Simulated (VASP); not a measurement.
The system is BeS.

```
S Be
1.0
     0.00000    2.42500    2.42500
     2.42500    0.00000    2.42500
     2.42500    2.42500    0.00000
S Be
1 1
Direct
  0.75462 0.75952 0.73276
  0.99751 0.99053 0.00167
```

The cell isn't the ideal one: atoms moved at random, drawn with an rms of 0.05 Å.

| Quantity | Value |
| --- | --- |
| Program | VASP 6.6.1 |
| Task | relaxation of the atoms |
| Functional | RPBE |
| Dispersion | D3 |
| Potentials or basis | VASP PAW PBE potentials, release 64 (S, Be_sv) |
| Cutoff | 520 eV |
| k mesh | 9 × 9 × 9 |
| Occupations | gaussian, width 0.05 eV |
| Spin | no spin polarisation |

At the start: pressure -0.5 GPa; volume 14.26 Å³/atom.

Where does the relaxation end?

Over 6 steps the energy falls by 10.3 meV/atom; space group F-43m (No. 216, to 0.05 Å).

Step by step:
```
step  energy change (eV)  largest force (eV/Å)  pressure (GPa)
   1              0.0000                0.5887           -0.49
   2             -0.0133                0.3510           -0.66
   3             -0.0204                0.0548           -0.75
   4             -0.0204                0.0543           -0.75
   5             -0.0205                0.0253           -0.75
   6             -0.0206                0.0013           -0.75
```

Final structure:
```cif
data_structure
_symmetry_space_group_name_H-M 'P 1'
_symmetry_Int_Tables_number 1
_cell_length_a 3.4295
_cell_length_b 3.4295
_cell_length_c 3.4295
_cell_angle_alpha 60.000
_cell_angle_beta 60.000
_cell_angle_gamma 60.000
_cell_volume 28.52
loop_
_atom_site_label
_atom_site_type_symbol
_atom_site_fract_x
_atom_site_fract_y
_atom_site_fract_z
_atom_site_occupancy
S1 S 0.75463 0.75952 0.73276 1
Be1 Be 0.00465 0.00944 0.98279 1
```

Caveat: the PAW data sets were made with another functional, which shifts forces and pressure a little.

Time and hardware: the RPBE+D3 relaxation behind this (2 atoms in its input) needed 2.4 min of wall time on one MPI rank of Intel Xeon Platinum 8559C (Emerald Rapids). Launch command: `mpirun -np 1 vasp_std > vasp.out`. The host was shared, so the time is rough.
